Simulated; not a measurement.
**CdS (Greenockite): relaxation of cell and atoms with PBEsol**

The system is CdS (Greenockite).

```
Cd S
1.0
     4.15000    0.00000    0.00000
    -2.07500    3.59401    0.00000
     0.00000    0.00000    6.73700
Cd S
2 2
Cartesian
  2.0750 1.1980 3.3685
  0.0000 2.3960 0.0000
  2.0750 1.1980 5.8949
  0.0000 2.3960 2.5264
```

```
Program             : unnamed code
Task                : relaxation of cell and atoms
Functional          : PBEsol
Potentials or basis : all-electron LAPW, scalar-relativistic
Basis error allowed : 0.002 eV/atom
k mesh              : 7 × 7 × 4
Occupations         : fermi-dirac, width 0.05 eV
Spin                : no spin polarisation
Target pressure     : 20 GPa
```

- Relaxed volume: 20.11 Å³/atom
- Relaxed cell: a = 3.804 Å, b = 3.804 Å, c = 6.417 Å, α = 90.00°, β = 90.00°, γ = 120.00°
- Space group after relaxing (to 0.05 Å): P6_3mc (No. 186)
- Energy change on relaxing (the enthalpy is what falls): +238.1 meV/atom
- Ionic steps: 9
- Pressure after relaxing: 20.0 GPa
- Band gap on the k mesh: 1.40 eV

The path:
```tsv
step	energy change (eV)	largest force (eV/Å)	volume (Å³)
1	0.0000	0.0654	100.48
2	0.3670	0.0214	86.59
3	1.2316	0.0719	78.44
4	0.9235	0.0470	80.68
5	0.9371	0.0118	80.57
6	0.9426	0.0263	80.52
7	0.9509	0.0011	80.46
8	0.9525	0.0019	80.44
9	0.9524	0.0019	80.44
```

Final structure:
```yaml
crystal:
  lattice:
    - [3.80447, 0.00000, 0.00000]
    - [-1.90223, 3.29477, 0.00000]
    - [0.00000, 0.00000, 6.41748]
  atoms:
    - { symbol: Cd, position: [0.66667, 0.33333, 0.50480] }
    - { symbol: Cd, position: [0.33333, 0.66667, 0.00480] }
    - { symbol: S, position: [0.66667, 0.33333, 0.87020] }
    - { symbol: S, position: [0.33333, 0.66667, 0.37020] }
```

Run time: 2.4 min on 2 threads of AMD EPYC 7R43 64-Core Processor (Zen 3), with other jobs on the host, peak memory 0.43 GiB.

Caveat: the volume moved by over 15 %; an odd mesh through Γ misses points on the zone boundary, where band edges often lie.
